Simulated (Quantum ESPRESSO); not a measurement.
**AlP in Quantum ESPRESSO: convergence with number of bands**

The system is AlP.

```
CELL_PARAMETERS angstrom
0.00000 2.72550 2.72550
2.72550 0.00000 2.72550
2.72550 2.72550 0.00000
ATOMIC_POSITIONS crystal
P 0.73583 0.78766 0.68136
Al 0.00931 0.01908 0.02457
```

The cell isn't the ideal one: atoms moved at random, drawn with an rms of 0.15 Å.

- Program: Quantum ESPRESSO 7.5
- Task: single point
- Functional: PBEsol
- Potentials or basis: PseudoDojo 0.4.1 SR PBEsol standard
- Cutoff: 599 eV
- Density cutoff: 2395 eV
- k mesh: 8 × 8 × 8
- Occupations: cold, width 0.136 eV
- Spin: no spin polarisation

These are the settings of the first run; the series varies number of bands, with any setting tied to it.

Hardware: 1 thread of Arm Neoverse V1 (shared host).

```csv
number of bands,"energy less the tightest run, at zero smearing (meV/atom)",SCF cycles,CPU time (s),peak memory (GiB)
5,0.00,9,27,0.06
6,0.00,9,29,0.06
7,0.00,9,33,0.07
9,0.00,9,37,0.08
13,0.00,8,47,0.1
21,0.00,7,65,0.14
```

Against the tightest run, the energy stays within 1 meV/atom from 5 on. The tightest run that finished is the yardstick and may itself not be fully converged.

Caveat, for the tightest run too: this smearing can shift energies of a crystal with a gap.
